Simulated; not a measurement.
**ZrO2: the effect of Hubbard term**

Crystal: ZrO2.

```
Zr O
1.0
     5.26000    0.00000    0.00000
     0.00000    5.06800    0.00000
     0.00000    0.00000    5.07700
Zr O
4 8
Direct
  0.53000 0.73300 0.25000
  0.47000 0.26700 0.75000
  0.03000 0.26700 0.25000
  0.97000 0.73300 0.75000
  0.72900 0.46300 0.50000
  0.27100 0.53700 0.00000
  0.22900 0.53700 0.50000
  0.77100 0.46300 0.00000
  0.86100 0.93200 0.39400
  0.13900 0.06800 0.89400
  0.36100 0.06800 0.39400
  0.63900 0.93200 0.89400
```

Measurements of this composition are mostly on another form, of space group No. 14.

Alike in all runs:

| Item | Value |
| --- | --- |
| Program | unnamed code |
| Task | single point |
| Functional | PBE |
| Potentials or basis | built-in PAW |
| Cutoff | 420 eV |
| Density cutoff | 1680 eV |
| k mesh | 4 × 4 × 4 |
| Occupations | fermi-dirac, width 0.05 eV |
| Spin | no spin polarisation |
| Hubbard projectors | ortho-atomic (the default) |
| Double counting | fll (the default) |

One run gave: gap on the mesh 3.88 eV; pressure 6.2 GPa; largest force 0.24 eV/Å. Which Hubbard term did it use?
A. Zr d U = 2 eV
B. none
C. Zr d U = 3 eV
D. Zr d U = 4 eV

B.

| Hubbard term | gap on the mesh (eV) | pressure (GPa) | largest force (eV/Å) |
| --- | --- | --- | --- |
| none | 3.88 | 6.2 | 0.24 |
| Zr d U = 2 eV | 4.24 | 8.6 | 0.22 |
| Zr d U = 3 eV | 4.43 | 9.9 | 0.22 |
| Zr d U = 4 eV | 4.62 | 11.2 | 0.23 |

A k mesh can miss the band edges.

A gap of «none» marks a metal or a gap under the smearing width.

Not every run made on this cell is shown here.

Wall times with 12 atoms in the input: PBE single point, 5.5 s; PBE+U single point (3 runs), 7.4 to 9 s each. They ran on 4 threads of Arm Neoverse V1. Launch command: `dft run input.yaml --threads 4 --pin off --max-ram 11264MiB --backend cpu --events-out ev --progress --plain --runs-dir out`. The times give a sense of scale, and aren't a controlled comparison. The hosts were shared with other jobs. The program was a development build.
